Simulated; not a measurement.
TiSe2: strain and displacement

```
CELL_PARAMETERS angstrom
3.53600 0.00000 0.00000
-1.76800 3.06227 0.00000
0.00000 0.00000 6.00400
ATOMIC_POSITIONS crystal
Ti 0.00000 0.00000 0.00000
Se 0.33333 0.66667 0.25520
Se 0.66667 0.33333 0.74480
```

Atoms are numbered in the order listed.

The cell is COD entry 1548816, which may be a prediction rather than a measurement; nothing was relaxed.

These are results of DFT, PBEsol, all-electron LAPW, scalar-relativistic, not measurements.

Settings: a Γ-centred 12×12×6 k mesh, Fermi–Dirac smearing of 0.03 eV, basis error target 1 meV/atom, no spin polarisation.

The unchanged cell is at -2.28 GPa.

In a metal, stresses and small energies carry noise from the k mesh.

x, y and z are the Cartesian axes of the cell as listed; fractional coordinates follow a strain, and an engineering shear is twice the off-diagonal strain component.

Task: One change gave: energy change +8 meV/atom; stress change (xx, yy, zz, yz, xz, xy) 0.61, -0.45, 0.24, -1.97, -1.53, -0.80 GPa, compression positive; change of the force on Se2 (-0.171, -0.222, 0.026) eV/Å. Which change was it?
A. equal xy, yz and zx engineering shear strains of -3 %
B. equal xy, yz and zx engineering shear strains of +3 %
C. equal xy, yz and zx engineering shear strains of -2 %
D. equal xy, yz and zx engineering shear strains of +1 %
E. equal xy, yz and zx engineering shear strains of +2 %
F. equal xy, yz and zx engineering shear strains of -1 %

Result: B. For equal xy, yz and zx engineering shear strains of -2 %: energy change +4 meV/atom; stress change (xx, yy, zz, yz, xz, xy) -0.34, 0.42, 0.11, 1.36, 0.93, 0.55 GPa, compression positive; change of the force on Se2 (0.105, 0.156, 0.012) eV/Å. For equal xy, yz and zx engineering shear strains of +1 %: energy change under 1 meV/atom; stress change (xx, yy, zz, yz, xz, xy) 0.19, -0.18, 0.03, -0.67, -0.49, -0.27 GPa, compression positive; change of the force on Se2 (-0.055, -0.076, 0.003) eV/Å. For equal xy, yz and zx engineering shear strains of -3 %: energy change +9 meV/atom; stress change (xx, yy, zz, yz, xz, xy) -0.49, 0.68, 0.22, 2.05, 1.37, 0.82 GPa, compression positive; change of the force on Se2 (0.155, 0.236, 0.025) eV/Å. For equal xy, yz and zx engineering shear strains of -1 %: energy change under 1 meV/atom; stress change (xx, yy, zz, yz, xz, xy) -0.18, 0.19, 0.03, 0.67, 0.48, 0.27 GPa, compression positive; change of the force on Se2 (0.053, 0.077, 0.003) eV/Å. For equal xy, yz and zx engineering shear strains of +2 %: energy change +4 meV/atom; stress change (xx, yy, zz, yz, xz, xy) 0.40, -0.33, 0.11, -1.32, -1.00, -0.54 GPa, compression positive; change of the force on Se2 (-0.112, -0.150, 0.012) eV/Å.

Timing: 7 timed runs behind this (inputs of 3 atoms) took 80 s to 5.7 min of wall time each (median 2.3 min), on one thread of various Arm Neoverse and Intel Xeon processors. Launch command: `dft run input.yaml --threads 1 --pin off --max-ram 6144MiB --backend cpu --events-out ev --progress --plain --runs-dir out`. The hosts were shared with other jobs. The program was a development build.
